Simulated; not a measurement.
WO3, one structure, two calculations

Cell: a computed structure from the Materials Project (it need not be an observed phase).

Space group Pbcm (No. 57); a = 3.8994, b = 7.6655, c = 7.4976 Å.

| site | Wyckoff | site symmetry | x | y | z |
| --- | --- | --- | --- | --- | --- |
| W | 4d | ..m | 0.9428 | 0.9741 | 0.7500 |
| O5 | 4d | ..m | 0.9930 | 0.7587 | 0.2500 |
| O6 | 4d | ..m | 0.5108 | 0.0105 | 0.2500 |
| O7 | 4a | -1 | 0.0000 | 0.0000 | 0.5000 |

One atom of each set is listed.

First run. The numbers come from a DFT calculation (PBE, plane waves and PAW, scalar-relativistic, 420 eV cutoff, Γ-centred 5×3×3 k-points, Fermi–Dirac smearing 0.02 eV).

```csv
site,V_zz (10²¹ V/m²),η
W,13.00,0.79
O5,3.54,0.39
O6,2.50,0.26
O7,5.44,0.07
```

Second run. The same atoms and settings, except that the cutoff is 550 eV.

Task: Given the first result, estimate the second.

Result: 

```
site   V_zz     η  change of V_zz
   W  13.01  0.79           +0.01
  O5   3.54  0.39            0.00
  O6   2.50  0.26            0.00
  O7   5.46  0.07           +0.02
```

No V_zz moves by more than 0.02.

Without spin–orbit coupling the gradients at and beside W can be off by some per cent, at some sites by more.

Run times: of two timed runs behind this (inputs of 16 atoms), the shorter needed 20 s of wall time and the longer 29 s, on one thread of Arm Neoverse V1. Launch command: `dft run input.yaml --threads 1 --pin off --max-ram 2560MiB --backend cpu --events-out ev --progress --plain --runs-dir out`. The hosts were shared with other jobs. The program was a development build.
